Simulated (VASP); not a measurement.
# Ni3Sn2S2 (R-3m) in VASP: single point with PBE

Aim: the single point of Ni3Sn2S2 with PBE.

All numbers are computed with VASP 6.6.1; they aren't measurements. Logs are shortened: lines on timing, memory, paths and dates and some standing lists are left out, and cuts for length are marked.

## Step 1: The structure

The structure is trigonal, space group R-3m (No. 166). The conventional cell has a = 5.472 Å, b = 5.472 Å, c = 13.110 Å, α = 90.00°, β = 90.00°, γ = 120.00°. Ni (site symmetry 2/m) has 2 S at 2.18 Å as nearest neighbours. Sn (site symmetry -3m) is surrounded by 6 Ni at 2.70 Å. Sn (site symmetry -3m) has 6 Ni at 2.74 Å and 2 S at 2.87 Å as nearest neighbours. S (site symmetry 3m) has 3 Ni at 2.18 Å as nearest neighbours.

## Step 2: Single point, PBE

The input, INCAR:

```
PREC     = Accurate       # precision mode
ENCUT    = 520            # plane-wave cutoff, eV
EDIFF    = 1E-6           # SCF threshold, eV
ISMEAR   = 0              # smearing method
SIGMA    = 0.05           # smearing width, eV
LREAL    = False          # projectors in reciprocal space
LASPH    = True           # aspherical terms in the spheres
NELM     = 100            # most SCF steps
ALGO     = Fast           # electronic algorithm
ISIF     = 2              # what is computed and relaxed
LWAVE    = False          # write WAVECAR
LCHARG   = True           # write CHGCAR
GGA      = PE             # functional
LELF     = True           # ELF
LVHAR    = True         
NBANDS   = 44             # bands
```

The input, KPOINTS:

```
Automatic mesh
0
Gamma
  8 8 8
```

The input, POSCAR:

```
Ni3Sn2S2
1.0
    2.7357765622      1.5795013346      4.3701346448
   -2.7357765622      1.5795013346      4.3701346448
    0.0000000000     -3.1590026693      4.3701346448
Ni Sn S
3 2 2
Direct
    0.0000000000      0.5000000000      0.5000000000
    0.5000000000      0.0000000000      0.5000000000
    0.5000000000      0.5000000000      0.0000000000
    0.5000000000      0.5000000000      0.5000000000
    0.0000000000      0.0000000000      0.0000000000
    0.2188986299      0.2188986299      0.2188986299
    0.7811013701      0.7811013701      0.7811013701
```

Potentials or basis: VASP PAW PBE potentials, release 64 (Ni, Sn_d, S).

Command:

```bash
cat potpaw_PBE.64/Ni/POTCAR potpaw_PBE.64/Sn_d/POTCAR potpaw_PBE.64/S/POTCAR > POTCAR
mpirun -np 1 vasp_std > vasp.out
```

OUTCAR:

```text
PREC = Accurate
   ENCUT = 520
   EDIFF = 1E-6
   ISMEAR = 0
   LREAL = False
   LASPH = True
   NELM = 100
   ISIF = 2
   GGA = PE

 ion  position               nearest neighbor table
   1  0.000  0.500  0.500-   6 2.18   7 2.18   4 2.70   4 2.70   2 2.74   2 2.74   5 2.74   5 2.74
                             3 2.74   3 2.74
   2  0.500  0.000  0.500-   6 2.18   7 2.18   4 2.70   4 2.70   1 2.74   1 2.74   3 2.74   5 2.74
                             3 2.74   5 2.74
   3  0.500  0.500  0.000-   6 2.18   7 2.18   4 2.70   4 2.70   5 2.74   5 2.74   2 2.74   2 2.74
                             1 2.74   1 2.74
   4  0.500  0.500  0.500-   1 2.70   2 2.70   2 2.70   1 2.70   3 2.70   3 2.70   7 3.23   7 3.23
                             6 3.23   6 3.23   7 3.23   6 3.23
   5  0.000  0.000  0.000-   3 2.74   3 2.74   1 2.74   1 2.74   2 2.74   2 2.74   7 2.87   6 2.87

   6  0.219  0.219  0.219-   3 2.18   2 2.18   1 2.18   5 2.87   4 3.23   4 3.23   4 3.23
   7  0.781  0.781  0.781-   3 2.18   2 2.18   1 2.18   5 2.87   4 3.23   4 3.23   4 3.23

  LATTYP: Found a trigonal (rhomboedric) cell.
 ALAT       =     5.3923440801
 COS(alpha) =     0.4852029469

  Lattice vectors:

 A1 = (   2.7357765622,   1.5795013346,   4.3701346448)
 A2 = (  -2.7357765622,   1.5795013346,   4.3701346448)
 A3 = (   0.0000000000,  -3.1590026693,   4.3701346448)

Analysis of symmetry for initial positions (statically):
=====================================================================
 Subroutine PRICEL returns:
 Original cell was already a primitive cell.

 Routine SETGRP: Setting up the symmetry group for a
 trigonal (rhombohedral) supercell.

 Subroutine GETGRP returns: Found 12 space group operations
 (whereof 12 operations were pure point group operations)
 out of a pool of 12 trial point group operations.

The static configuration has the point symmetry D_3d.

Analysis of symmetry for dynamics (positions and initial velocities):
=====================================================================
 Subroutine PRICEL returns:
 Original cell was already a primitive cell.

 Routine SETGRP: Setting up the symmetry group for a
 trigonal (rhombohedral) supercell.

 Subroutine GETGRP returns: Found 12 space group operations
 (whereof 12 operations were pure point group operations)
 out of a pool of 12 trial point group operations.

The dynamic configuration has the point symmetry D_3d.

 Subroutine INISYM returns: Found 12 space group operations
 (whereof 12 operations are pure point group operations),
 and found     1 'primitive' translations

----------------------------------------------------------------------------------------

                                     Primitive cell

  volume of cell :     113.3044

  direct lattice vectors                    reciprocal lattice vectors
     2.735776562  1.579501335  4.370134645     0.182763464  0.105518535  0.076275301
    -2.735776562  1.579501335  4.370134645    -0.182763464  0.105518535  0.076275301
     0.000000000 -3.159002669  4.370134645     0.000000000 -0.211037070  0.076275301

  length of vectors
     5.392344080  5.392344080  5.392344080     0.224398231  0.224398231  0.224398231

  position of ions in fractional coordinates (direct lattice)
     1.000000000  0.500000000  0.500000000
     0.500000000  1.000000000  0.500000000
     0.500000000  0.500000000  0.000000000
     0.500000000  0.500000000  0.500000000
     0.000000000  0.000000000  0.000000000
     0.218898630  0.218898630  0.218898630
     0.781101370  0.781101370  0.781101370

  ion indices of the primitive-cell ions
   primitive index   ion index
                 1           1
                 2           2
                 3           3
                 4           4
                 5           5
                 6           6
                 7           7

----------------------------------------------------------------------------------------

 KPOINTS: Automatic mesh

Automatic generation of k-mesh.
 Grid dimensions read from file:
 generate k-points for:    8    8    8

 Generating k-lattice:

  Cartesian coordinates                     Fractional coordinates (reciprocal lattice)
     0.022845433  0.013189817  0.009534413     0.125000000 -0.000000000 -0.000000000
    -0.022845433  0.013189817  0.009534413    -0.000000000  0.125000000 -0.000000000
     0.000000000 -0.026379634  0.009534413     0.000000000  0.000000000  0.125000000

  Length of vectors
     0.028049779  0.028049779  0.028049779

  Shift w.r.t. Gamma in fractional coordinates (k-lattice)
     0.000000000  0.000000000  0.000000000

 Subroutine IBZKPT returns following result:
 ===========================================

 Found     65 irreducible k-points:

 Following reciprocal coordinates:
            Coordinates               Weight
  0.000000  0.000000  0.000000      1.000000
  0.125000  0.000000  0.000000      6.000000
  0.250000  0.000000  0.000000      6.000000
  0.375000  0.000000  0.000000      6.000000
  0.500000  0.000000  0.000000      3.000000
  0.125000  0.125000  0.000000      6.000000
[... 16 lines left out ...]
  0.250000  0.125000  0.125000      6.000000
  0.375000  0.125000  0.125000      6.000000
 [... further k-points ...]
   k-points           NKPTS =     65   k-points in BZ     NKDIM =     65   number of bands    NBANDS=     44
   number of dos      NEDOS =    301   number of ions     NIONS =      7
   total plane-waves  NPLWV =  64000
   dimension x,y,z NGX =    40 NGY =   40 NGZ =   40
   dimension x,y,z NGXF=    80 NGYF=   80 NGZF=   80
   ions per type =               3   2   2
   NGX,Y,Z   is equivalent  to a cutoff of  12.33, 12.33, 12.33 a.u.
   NGXF,Y,Z  is equivalent  to a cutoff of  24.66, 24.66, 24.66 a.u.
 SYSTEM =  unknown system
   PREC   = accura    normal or accurate (medium, high low for compatibility)
   ISTART =      0    job   : 0-new  1-cont  2-samecut
   ICHARG =      2    charge: 1-file 2-atom 10-const
   ISPIN  =      1    spin polarized calculation?
   LNONCOLLINEAR =      F non collinear calculations
   LSORBIT =      F    spin-orbit coupling
   LASPH  =      T    aspherical Exc in radial PAW
   ENCUT  =  520.0 eV  38.22 Ry    6.18 a.u.  10.03 10.03 10.03*2*pi/ulx,y,z
   NELM   =    100;   NELMIN=  2; NELMDL= -5     # of ELM steps
   EDIFF  = 0.1E-05   stopping-criterion for ELM
[... 8 lines left out ...]
   TEBEG  =    0.0;   TEEND  =   0.0 temperature during run
   PSTRESS=    0.0 pullay stress
   NELECT =      70.0000    total number of electrons
   NUPDOWN=      -1.0000    fix difference up-down
   EMIN   =  10.00;   EMAX   =-10.00  energy-range for DOS
   EFERMI =   0.00;   METHOD = LEGACY
   ISMEAR =     0;   SIGMA  =   0.05  broadening in eV -4-tet -1-fermi 0-gaus
   EFERMI_NEDOS =   21; number of points for ismear=-14 and -15
   IALGO  =     68    algorithm
   IMIX   =      4    mixing-type and parameters
     AMIX     =   0.40;   BMIX     =  1.00
     AMIX_MAG =   1.60;   BMIX_MAG =  1.00
  volume/ion in A,a.u.               =      16.19       109.23
  Fermi-wavevector in a.u.,A,eV,Ry     =   1.394308  2.634859 26.451003  1.944094
  Thomas-Fermi vector in A             =   2.517869
   LORBIT       =      0    0 simple, 1 ext, 2 COOP (PROOUT), +10 PAW based schemes
   GGA     = PE    functional components
   LHFCALC =     F    Hartree Fock is set to
   AEXX    =    0.0000 exact exchange contribution
   IVDW    =     0    specifies the selected vdW correction
   LEPSILON=     F    determine dielectric tensor
   LRPA    =     F    only Hartree local field effects (RPA)
 non-spin polarized calculation
 RMM-DIIS sequential band-by-band and
 Gauss-broadening in eV      SIGMA  =   0.05
  energy-cutoff  :      520.00
  volume of cell :      113.30
 maximum number of plane-waves:      3070
   NGX = 21   NGY = 21   NGZ = 21

 number of electron      69.9999977 magnetization

 Free energy of the ion-electron system (eV)
  ---------------------------------------------------
  ext. energy  EPLUGINS =         0.00000000
  ---------------------------------------------------
  free energy    TOTEN  =       -34.99356877 eV

  energy without entropy =      -34.98743942  energy(sigma->0) =      -34.99050410

 E-fermi :   8.9910     XC(G=0): -11.4894

 val. band max:        8.9904410570   @ k =  -0.3750  -0.3750   0.1250
 cond. band min:       8.9910451849   @ k =  -0.2500  -0.2500   0.1250
 fundamental gap:      0.0006041279
 Fermi energy:         8.9909788760

 k-point     1 :       0.0000    0.0000    0.0000
  band No.  band energies     occupation
      1     -12.6920      2.00000
      2     -12.6920      2.00000
      3     -12.6242      2.00000
      4     -12.6242      2.00000
      5     -12.6219      2.00000
      6     -12.5734      2.00000
[... 36 lines left out ...]
     43      13.1509      0.00000
     44      16.9457      0.00000

 k-point     2 :       0.1250    0.0000    0.0000
  band No.  band energies     occupation
      1     -12.6917      2.00000
      2     -12.6914      2.00000
      3     -12.6229      2.00000
      4     -12.6224      2.00000
      5     -12.6208      2.00000
      6     -12.5737      2.00000
[... 36 lines left out ...]
     43      13.2192      0.00000
     44      16.7443      0.00000

 k-point     3 :       0.2500    0.0000    0.0000
  band No.  band energies     occupation
      1     -12.6907      2.00000
      2     -12.6900      2.00000
      3     -12.6197      2.00000
      4     -12.6182      2.00000
      5     -12.6177      2.00000
      6     -12.5746      2.00000
[... 36 lines left out ...]
     43      13.7878      0.00000
     44      16.1701      0.00000

 k-point     4 :       0.3750    0.0000    0.0000
  band No.  band energies     occupation
      1     -12.6897      2.00000
      2     -12.6886      2.00000
      3     -12.6161      2.00000
      4     -12.6149      2.00000
      5     -12.6133      2.00000
      6     -12.5756      2.00000
[... 882 lines left out ...]
     43      12.8703      0.00000
     44      17.0009      0.00000

 k-point    23 :       0.2500    0.1250    0.1250
  band No.  band energies     occupation
      1     -12.6908      2.00000
      2     -12.6904      2.00000
      3     -12.6213      2.00000
      4     -12.6190      2.00000
      5     -12.6188      2.00000
      6     -12.5737      2.00000
[... 36 lines left out ...]
     43      13.6970      0.00000
     44      16.3093      0.00000

 k-point    24 :       0.3750    0.1250    0.1250
  band No.  band energies     occupation
      1     -12.6900      2.00000
      2     -12.6890      2.00000
      3     -12.6189      2.00000
      4     -12.6152      2.00000
      5     -12.6149      2.00000
      6     -12.5746      2.00000
[... 36 lines left out ...]
     43      14.7624      0.00000
     44      15.4964      0.00000

 [... further k-points ...]
[... 5 lines left out ...]
  --------------------------------------------------------------------------------------
  -------------------------------------------------------------------------------------
  Total        2.1372418      2.1372418      2.1606972      0.0000000     -0.0000000      0.0000000
  in kB       30.2216069     30.2216069     30.5532768      0.0000000     -0.0000000      0.0000000
  external PRESSURE =      30.3321635 kB  Pullay stress =       0.0000000 kB

 VOLUME and BASIS-vectors are now :
 -----------------------------------------------------------------------------
  energy-cutoff  :      520.00
  volume of cell :      113.30
      direct lattice vectors                 reciprocal lattice vectors
     2.735776562  1.579501335  4.370134645     0.182763464  0.105518535  0.076275301
    -2.735776562  1.579501335  4.370134645    -0.182763464  0.105518535  0.076275301
     0.000000000 -3.159002669  4.370134645     0.000000000 -0.211037070  0.076275301

 POSITION                                       TOTAL-FORCE (eV/Angst)
 -----------------------------------------------------------------------------------
     -1.36789     -0.78975      4.37013         0.000000      0.000000     -0.000000
      1.36789     -0.78975      4.37013         0.000000     -0.000000      0.000000
      0.00000      1.57950      4.37013        -0.000000     -0.000000      0.000000
      0.00000     -0.00000      6.55520        -0.000000      0.000000      0.000000
      0.00000      0.00000      0.00000        -0.000000      0.000000      0.000000
      0.00000     -0.00000      2.86985        -0.000000      0.000000     -0.018339
      0.00000     -0.00000     10.24055        -0.000000     -0.000000      0.018339
 -----------------------------------------------------------------------------------
    total drift:                                0.000000      0.000000     -0.000000

  FREE ENERGIE OF THE ION-ELECTRON SYSTEM (eV)
  ---------------------------------------------------
  free  energy   TOTEN  =       -34.9935687710 eV

  energy  without entropy=      -34.9874394234  energy(sigma->0) =      -34.99050410
```

It took 7.3 min on 1 thread of Intel Xeon Platinum 8488C (Sapphire Rapids), shared host; peak memory 0.42 GiB.

What came out:

| Quantity | Value |
| --- | --- |
| Free energy | -34.9936 eV |
| Pressure | 3.0 GPa |
| Largest force | 0.018 eV/Å |
| Band gap on the k mesh | none (metal or under the smearing width) |

Forces on the atoms (eV/Å):
```
Ni   0.000  0.000  0.000
Ni   0.000  0.000  0.000
Ni   0.000  0.000  0.000
Sn   0.000  0.000  0.000
Sn   0.000  0.000  0.000
S    0.000  0.000 -0.018
S    0.000  0.000  0.018
```

Caveat: the run has no spin polarisation. Spin polarisation is off, so any magnetic state and its effect on volume and gap are missing.
